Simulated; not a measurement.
All numbers below come from an electronic-structure code, DFT PBE, scalar-relativistic, plane waves, PAW. All cells share a 420 eV cutoff and Γ-centred k meshes spaced at most about 0.3 Å⁻¹ (about 0.25 or finer for metals, 2π included). No spin polarisation.

Each guess is relaxed in cell and atoms at zero pressure, on a coarse mesh first where it starts far from rest and then on a converged one. The steps can't lower the symmetry of the start, but it can rise. Energies are static (0 K, no zero-point motion).

Two unrelaxed guesses for TiGe₂:

A.

```yaml
crystal:
  lattice:
    - [3.90152, 0.00000, 0.00000]
    - [-1.95076, 3.37881, 0.00000]
    - [0.00000, 0.00000, 4.67102]
  atoms:
    - { symbol: Ti, position: [0.00000, 0.00000, 0.50000] }
    - { symbol: Ge, position: [0.66667, 0.33333, 0.89831] }
    - { symbol: Ge, position: [0.33333, 0.66667, 0.10169] }
```

B.

```yaml
crystal:
  lattice:
    - [2.94690, 0.00000, 0.00000]
    - [-1.47345, 2.55209, 0.00000]
    - [0.00000, 0.00000, 11.46224]
  atoms:
    - { symbol: Ti, position: [0.33333, 0.66667, 0.25000] }
    - { symbol: Ti, position: [0.66667, 0.33333, 0.75000] }
    - { symbol: Ge, position: [0.33333, 0.66667, 0.62750] }
    - { symbol: Ge, position: [0.66667, 0.33333, 0.12750] }
    - { symbol: Ge, position: [0.33333, 0.66667, 0.87250] }
    - { symbol: Ge, position: [0.66667, 0.33333, 0.37250] }
```

Problem. Do they relax into the same structure? If not, which is lower?

Solution. No. A ends lower, by 147 meV/atom. A: P-3m1 at 20.5 Å³/atom → P6/mmm at 16.8 Å³/atom; B: P6_3/mmc at 14.4 Å³/atom → P6_3/mmc (2H molybdenite type) at 17.7 Å³/atom. Counting Ge atoms around Ti (those within 1.25 times the shortest such distance or 1.15 times the sum of covalent radii), the end of A has Ti 12 and the end of B has Ti 6. End of A. Conventional cell: a = 4.654 Å, c = 2.680 Å. Ti is surrounded by 2 Ti at 2.68 Å and 12 Ge at 3.00 Å; around Ge lie 5 Ge at 2.68–2.69 Å and 6 Ti at 3.00 Å. End of B. Conventional cell: a = 3.015 Å, c = 13.473 Å. Ti has 6 Ge at 2.76 Å and 6 Ti at 3.02 Å; Ge is surrounded by 3 Ti at 2.76 Å and 9 Ge at 3.01–3.02 Å.

Ends held by symmetry can be saddle points. Neither end is the lowest form computed: that has space group Fddd (No. 70), is reached from a cell as deposited in COD and lies 0.34 eV/atom below the better end. Some candidate types were left out of the draw beforehand, so a known form may be missing.
